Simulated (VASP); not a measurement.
Crystal: BaMoO3.

```
Ba Mo O
1.0
     4.04840    0.00000    0.00000
     0.00000    4.04840    0.00000
     0.00000    0.00000    4.04840
Ba Mo O
1 1 3
Cartesian
  2.0242 2.0242 2.0242
  0.0000 0.0000 0.0000
  0.0000 2.0242 0.0000
  0.0000 0.0000 2.0242
  2.0242 0.0000 0.0000
```

The cell comes from a database or a generator and needn't be the stable form of this composition.

* Program: VASP 6.6.1
* Task: relaxation of cell and atoms
* Functional: LDA
* Potentials or basis: VASP PAW LDA potentials, release 64 (Ba_sv, Mo_sv, O)
* Cutoff: 600 eV
* k mesh: 10 × 10 × 10
* Occupations: methfessel-paxton, width 0.1 eV
* Spin: no spin polarisation

At the start: pressure -8.0 GPa; volume 13.27 Å³/atom.

Problem. Where does the relaxation end?

Solution. Over 3 steps the energy falls by 14.1 meV/atom and the volume is 12.74 Å³/atom (-4.0 %); space group Pm-3m (No. 221, to 0.05 Å).

The path:
```tsv
step	energy change (eV)	largest force (eV/Å)	pressure (GPa)	volume (Å³)
1	0.0000	0.0000	-8.01	66.35
2	0.0671	0.0000	13.44	60.18
3	-0.0705	0.0000	-0.11	63.68
```

Final structure:
```
CELL_PARAMETERS angstrom
3.99322 0.00000 0.00000
0.00000 3.99322 0.00000
0.00000 0.00000 3.99322
ATOMIC_POSITIONS crystal
Ba 0.50000 0.50000 0.50000
Mo 0.00000 0.00000 0.00000
O 0.00000 0.50000 0.00000
O 0.00000 0.00000 0.50000
O 0.50000 0.00000 0.00000
```

The LDA cell relaxation behind this (5 atoms in its input) took 54 s on 2 MPI ranks of Intel Xeon Platinum 8559C (Emerald Rapids). The command was `mpirun -np 2 vasp_std > vasp.out`. The host was shared with other jobs, which can slow a run.
